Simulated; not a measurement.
**Ta2Mo2O11 — ¹⁸¹Ta NMR of the central transition**

Cell: a computed structure from the Materials Project (it need not be an observed phase), atoms as given.

```cif
data_Ta2Mo2O11
_symmetry_space_group_name_H-M 'R-3m:H'
_symmetry_Int_Tables_number 166
_cell_length_a 5.6485
_cell_length_b 5.6485
_cell_length_c 25.6988
_cell_angle_alpha 90.000
_cell_angle_beta 90.000
_cell_angle_gamma 120.000
loop_
_atom_site_label
_atom_site_type_symbol
_atom_site_symmetry_multiplicity
_atom_site_Wyckoff_symbol
_atom_site_fract_x
_atom_site_fract_y
_atom_site_fract_z
Ta Ta 6 c 0.0000 0.0000 0.6279
Mo Mo 6 c 0.0000 0.0000 0.8872
O5 O 18 h 0.3240 0.1620 0.4223
O11 O 6 c 0.0000 0.0000 0.8212
O13 O 9 e 0.1667 0.3333 0.3333
```

One atom of each set is listed; the run and its k-mesh use a cell of 15 atoms with edges of 9.17, 9.17, 9.17 Å.

All values are calculated (DFT, PBE, plane waves and PAW, scalar-relativistic, 420 eV cutoff, Γ-centred 5×5×5 k-points, Fermi–Dirac smearing 0.02 eV), not measured.

¹⁸¹Ta has I = 7/2 and Q = 3170 mb (Pyykkö 2018); at 23.5 T its Larmor frequency is ν₀ = 121.3 MHz (from the bare nuclear moment; shielding lowers the observed one by a per cent or two). Only the quadrupole interaction is simulated: positions count from each site's isotropic chemical shift, and shift anisotropy, dipolar and J coupling are left out.

Simulated pattern of one Ta site (static powder, Gaussian broadening 300 kHz):

(offset (kHz), height): (-7735.4, 0), (-7417.4, 2), (-7099.5, 66), (-6781.5, 100), (-6463.5, 61), (-6145.6, 49), (-5827.6, 41), (-5509.6, 37), (-5191.7, 34), (-4873.7, 32), (-4555.7, 30), (-4237.8, 29), (-3919.8, 28), (-3601.8, 27), (-3283.9, 26), (-2965.9, 26), (-2647.9, 25), (-2330.0, 24), (-2012.0, 24), (-1694.0, 24), (-1376.1, 24), (-1058.1, 24), (-740.1, 23), (-422.2, 24), (-104.2, 23), (213.8, 19), (531.7, 19), (849.7, 20), (1167.7, 21), (1485.6, 21), (1803.6, 23), (2121.6, 24), (2439.5, 26), (2757.5, 29), (3075.5, 34), (3393.4, 43), (3711.4, 71), (4029.4, 47), (4347.3, 1), (4665.3, 0)

Q: Which |C_Q| and η does the pattern imply?

A: The pattern spans 10965 kHz before broadening and its centre of gravity is at -2105 kHz, which fixes P_Q; the places of the horns and steps fix η. That gives P_Q = 316 MHz, |C_Q| = 316 MHz and η = 0.00. The sign of C_Q can't be read from the pattern.

An axis of threefold or higher order runs through Ta, so V_zz lies along it and η is zero.

With ν_Q/ν₀ up to 0.19, terms beyond second order are no longer negligible.

The largest force is 0.7 eV/Å, so the atoms aren't at the calculated equilibrium and relaxing them would move these values. Without spin–orbit coupling the gradients at and beside Ta can be off by some per cent, at some sites by more. With these PAW files V_zz is typically within 2 to 3 % of all-electron values, but misses above 10 % occur on Ta.

Cost: the run behind this (15 atoms in its input) took 34 s on one thread of Arm Neoverse V1. The command was `dft run input.yaml --threads 1 --pin off --max-ram 2560MiB --backend cpu --events-out ev --progress --plain --runs-dir out`. The host was shared with other jobs. The program was a development build.
